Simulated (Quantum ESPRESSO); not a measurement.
A calculation with Quantum ESPRESSO 7.5 of InRh (ASE script, structure typed inline):

run.py

```python
import numpy as np
from ase.calculators.espresso import Espresso, EspressoProfile
from ase import Atoms

atoms = Atoms(['In', 'Rh'],
              cell=[[3.196, 0.0, 0.0], [0.0, 3.196, 0.0], [0.0, 0.0, 3.196]],
              scaled_positions=[[0.5, 0.5, 0.5], [0.0, 0.0, 0.0]],
              pbc=True)

input_data = {
    'control': {'calculation': 'scf', 'prefix': 'pwscf', 'outdir': './tmp', 'tprnfor': True, 'tstress': True, 'disk_io': 'nowf'},
    'system': {'ecutwfc': 56.0, 'ecutrho': 448.0, 'nbnd': 21, 'occupations': 'smearing', 'smearing': 'fd', 'degauss': 0.00367493},
    'electrons': {'conv_thr': 4e-10, 'electron_maxstep': 120, 'mixing_beta': 0.5},
}
pseudopotentials = {'In': 'in_pbesol_v1.4.uspp.F.UPF', 'Rh': 'rh_pbesol_v1.4.uspp.F.UPF'}
profile = EspressoProfile(command='mpirun -n 2 pw.x -nk 2', pseudo_dir='pseudo')
dft = Espresso(profile=profile, input_data=input_data, pseudopotentials=pseudopotentials, kpts=(8, 8, 8), koffset=(0, 0, 0))
atoms.calc = dft

print(f'energy {atoms.get_potential_energy():.8f} eV')
print('forces (eV/A)')
print(np.round(atoms.get_forces(), 6))
print('stress (eV/A^3, Voigt)')
print(np.round(atoms.get_stress(), 8))
print(f'Fermi level {dft.get_fermi_level():.4f} eV')
```

Potentials or basis: GBRV 1.5 PBEsol.

The run is started by

```bash
$ OMP_NUM_THREADS=1 python run.py
```

Q: Write the same calculation in another form: native input, structure typed inline.

A: As run:

Contents of pw.in:

```
&CONTROL
  calculation = 'scf'
  prefix = 'pwscf'
  outdir = './tmp'
  pseudo_dir = './pseudo'
  tprnfor = .true.
  tstress = .true.
  disk_io = 'low'
/
&SYSTEM
  ibrav = 0
  nat = 2
  ntyp = 2
  ecutwfc = 56
  ecutrho = 448
  nbnd = 21
  occupations = 'smearing'
  smearing = 'fd'
  degauss = 0.00367493
/
&ELECTRONS
  conv_thr = 4d-10
  electron_maxstep = 120
  mixing_beta = 0.5
/
ATOMIC_SPECIES
In   114.8180 in_pbesol_v1.4.uspp.F.UPF
Rh   102.9055 rh_pbesol_v1.4.uspp.F.UPF
CELL_PARAMETERS angstrom
   3.1960000000    0.0000000000    0.0000000000
   0.0000000000    3.1960000000    0.0000000000
   0.0000000000    0.0000000000    3.1960000000
ATOMIC_POSITIONS crystal
In     0.5000000000    0.5000000000    0.5000000000
Rh     0.0000000000    0.0000000000    0.0000000000
K_POINTS automatic
8 8 8 0 0 0
```

File pp_density.in:

```
&INPUTPP
  prefix = 'pwscf'
  outdir = './tmp'
  filplot = 'density.dat'
  plot_num = 0
/
&PLOT
  nfile = 1
  filepp(1) = 'density.dat'
  iflag = 3
  output_format = 6
  fileout = 'density.cube'
/
```

File pp_potential.in:

```
&INPUTPP
  prefix = 'pwscf'
  outdir = './tmp'
  filplot = 'potential.dat'
  plot_num = 11
/
&PLOT
  nfile = 1
  filepp(1) = 'potential.dat'
  iflag = 3
  output_format = 6
  fileout = 'potential.cube'
/
```

Potentials or basis: GBRV 1.5 PBEsol.

Run with:

```sh
$ OMP_NUM_THREADS=1 mpirun -n 2 pw.x -nk 2 -in pw.in > pw.out
$ OMP_NUM_THREADS=1 mpirun -n 1 pp.x -in pp_density.in > pp_density.out
$ OMP_NUM_THREADS=1 mpirun -n 1 pp.x -in pp_potential.in > pp_potential.out
```

Both were run:

|  | ASE script, structure typed inline | native input, structure typed inline |
| --- | --- | --- |
| Pressure | -1.8 GPa | -1.8 GPa |
| Band gap on the k mesh | none (metal or under the smearing width) | none (metal or under the smearing width) |

Keys that steer only the numerical path or the files written may differ.

Time and hardware: of two timed runs behind this (PBEsol single point; inputs of 2 atoms), the shorter needed 25 s of wall time and the longer 29 s, on 2 MPI ranks of Arm Neoverse N1. The hosts were shared, so the times are rough.
